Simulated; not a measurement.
# VO2 (P-1): notebook, part 2 of 2

### Step 6. Single point, LDA, collinear spin, ferromagnetic start, 12.98 Å³/atom

input.yaml

```yaml
crystal:
  lattice:
    - [2.9329758316, 0.0, 0.0]
    - [1.1360450753, 7.2714389683, 0.0]
    - [1.2852847773, -0.0014234636, 7.3028941829]
  atoms:
    - { symbol: V, position: [0.332901, 0.818868, 0.481425], spin: 2.0 }
    - { symbol: V, position: [0.826388, 0.518521, 0.819471], spin: 2.0 }
    - { symbol: V, position: [0.173612, 0.481479, 0.180529], spin: 2.0 }
    - { symbol: V, position: [0.667099, 0.181132, 0.518575], spin: 2.0 }
    - { symbol: O, position: [0.214812, 0.63417, 0.94617] }
    - { symbol: O, position: [0.824, 0.946111, 0.366333] }
    - { symbol: O, position: [0.785188, 0.36583, 0.05383] }
    - { symbol: O, position: [0.176, 0.053889, 0.633667] }
    - { symbol: O, position: [0.130016, 0.296224, 0.380501] }
    - { symbol: O, position: [0.518604, 0.621017, 0.293706] }
    - { symbol: O, position: [0.481396, 0.378983, 0.706294] }
    - { symbol: O, position: [0.869984, 0.703776, 0.619499] }
hamiltonian:
  xc: lda
  pseudopotentials: { kind: paw }
magnetization:
  spin_polarized: true
kpoints:
  mp_grid: { grid: [9, 4, 4] }
scf:
  occupations: { method: fermi_dirac, width: 0.05 }
output:
  forces: true
  stress: true
  eigenvalues: true
```

Potentials or basis: built-in PAW.

The run is started by

```bash
> dft run input.yaml --threads 2 --pin off --max-ram 5120MiB --backend cpu --events-out ev --progress --plain --runs-dir out
```

It took 73 s on 2 threads of Arm Neoverse V2, shared host; peak memory 1.1 GiB.

Results (log left out):

```
Free energy            : -15890.6768 eV
Pressure               : -17.5 GPa
Largest force          : 1.300 eV/Å
Band gap on the k mesh : none (metal or under the smearing width)
Net moment             : 4.00 μB per cell
Absolute moment        : 4.71 μB per cell
Site moments           : V +0.80; O -0.02, -0.06 μB
```

Caveat: the pressure holds a Pulay correction of +0.9 GPa for the finite cutoff; semilocal functionals often make such compounds metallic where correlation or magnetic order opens a gap, which also shifts bond lengths; the PAW data sets come from PBE, with cores solved anew for the run's functional, which leaves a small shift of forces and pressure; forces of over 1 eV/Å show positions far from the minimum, so gaps and moduli don't describe the material at rest.

### Step 7. Single point, LDA, collinear spin, ferromagnetic start, 13.24 Å³/atom (volume scaled by 1.02)

Edit input.yaml of step 6 so:

```diff
@@ -2,5 +2,5 @@
   lattice:
-    - [2.9329758316, 0.0, 0.0]
-    - [1.1360450753, 7.2714389683, 0.0]
-    - [1.2852847773, -0.0014234636, 7.3028941829]
+    - [2.9524000787, 0.0, 0.0]
+    - [1.1435687719, 7.3195955967, 0.0]
+    - [1.2937968451, -0.0014328908, 7.35125913]
   atoms:
```

The run is started by

```bash
> dft run input.yaml --threads 2 --pin off --max-ram 5120MiB --backend cpu --events-out ev --progress --plain --runs-dir out
```

It took 75 s on 2 threads of Arm Neoverse V2, shared host; peak memory 1.2 GiB.

The run converged. Its results:

```yaml
Free_energy: -15890.3110 eV
Pressure: -20.1 GPa
Largest_force: 1.516 eV/Å
Band_gap_on_the_k_mesh: none (metal or under the smearing width)
Net_moment: 4.00 μB per cell
Absolute_moment: 4.77 μB per cell
Site_moments: V +0.81; O -0.02, -0.06 μB
```

Caveat: the pressure holds a Pulay correction of +0.9 GPa for the finite cutoff; semilocal functionals often make such compounds metallic where correlation or magnetic order opens a gap, which also shifts bond lengths; the PAW data sets come from PBE, with cores solved anew for the run's functional, which leaves a small shift of forces and pressure; forces of over 1 eV/Å show positions far from the minimum, so gaps and moduli don't describe the material at rest.

### Step 8. Single point, LDA, collinear spin, ferromagnetic start, 13.50 Å³/atom (volume scaled by 1.04)

Edit input.yaml of step 7 so:

```diff
@@ -2,5 +2,5 @@
   lattice:
-    - [2.9524000787, 0.0, 0.0]
-    - [1.1435687719, 7.3195955967, 0.0]
-    - [1.2937968451, -0.0014328908, 7.35125913]
+    - [2.971572045, 0.0, 0.0]
+    - [1.1509947512, 7.36712677, 0.0]
+    - [1.3021983587, -0.0014421955, 7.3989959165]
   atoms:
@@ -31 +31,5 @@
   eigenvalues: true
+  write_density: true
+  write_potential: true
+  elf: true
+  volumetric_format: npy
```

The run is started by

```bash
> dft run input.yaml --threads 2 --pin off --max-ram 5120MiB --backend cpu --events-out ev --progress --plain --runs-dir out
```

Run time: 87 s. Hardware: 2 threads of Arm Neoverse V2, shared host; peak memory 1.2 GiB.

Results (log left out):

* Free energy: -15889.8979 eV
* Pressure: -22.4 GPa
* Largest force: 1.724 eV/Å
* Band gap on the k mesh: none (metal or under the smearing width)
* Net moment: 4.00 μB per cell
* Absolute moment: 4.84 μB per cell
* Site moments: V +0.82; O -0.03, -0.07 μB

Caveat: the pressure holds a Pulay correction of +0.8 GPa for the finite cutoff; semilocal functionals often make such compounds metallic where correlation or magnetic order opens a gap, which also shifts bond lengths; the PAW data sets come from PBE, with cores solved anew for the run's functional, which leaves a small shift of forces and pressure; forces of over 1 eV/Å show positions far from the minimum, so gaps and moduli don't describe the material at rest.

### Step 9. Single point, LDA, collinear spin, ferromagnetic start, 13.76 Å³/atom (volume scaled by 1.06)

Edit input.yaml of step 8 so:

```diff
@@ -2,5 +2,5 @@
   lattice:
-    - [2.971572045, 0.0, 0.0]
-    - [1.1509947512, 7.36712677, 0.0]
-    - [1.3021983587, -0.0014421955, 7.3989959165]
+    - [2.9904997658, 0.0, 0.0]
+    - [1.1583261256, 7.4140524095, 0.0]
+    - [1.3104928394, -0.0014513817, 7.4461245497]
   atoms:
@@ -31,5 +31 @@
   eigenvalues: true
-  write_density: true
-  write_potential: true
-  elf: true
-  volumetric_format: npy
```

Potentials or basis: built-in PAW.

The run is started by

```bash
> dft run input.yaml --threads 2 --pin off --max-ram 5120MiB --backend cpu --events-out ev --progress --plain --runs-dir out
```

It took 74 s on 2 threads of Arm Neoverse V2, shared host; peak memory 1.2 GiB.

Results (log left out):

| Quantity | Value |
| --- | --- |
| Free energy | -15889.4426 eV |
| Pressure | -24.4 GPa |
| Largest force | 1.920 eV/Å |
| Band gap on the k mesh | none (metal or under the smearing width) |
| Net moment | 4.00 μB per cell |
| Absolute moment | 4.92 μB per cell |
| Site moments | V +0.83; O -0.03, -0.07 μB |

Caveat: the pressure holds a Pulay correction of +0.8 GPa for the finite cutoff; semilocal functionals often make such compounds metallic where correlation or magnetic order opens a gap, which also shifts bond lengths; the PAW data sets come from PBE, with cores solved anew for the run's functional, which leaves a small shift of forces and pressure; forces of over 1 eV/Å show positions far from the minimum, so gaps and moduli don't describe the material at rest.

### Step 10. Equation of state, LDA, collinear spin, ferromagnetic start

Potentials or basis: built-in PAW.

This step only gathers the single runs of the series.

What came out:

```yaml
Equilibrium_volume: "11.75 Å³/atom (rough: see the caveat)"
Bulk_modulus_at_fixed_shape_and_positions: 218 GPa (rough)
```

Energy against volume, from the lowest point:
```
volume (Å³/atom)  energy (meV/atom)
          12.200               0.00
          12.460              15.37
          12.719              36.37
          12.979              62.40
          13.239              92.89
          13.498             127.32
          13.758             165.25
```

Caveat: the minimum lies near or beyond the end of the volumes run; the cell was scaled at fixed shape and fractional positions, which overstates the stiffness of a crystal with free parameters, most of all of layers and chains.
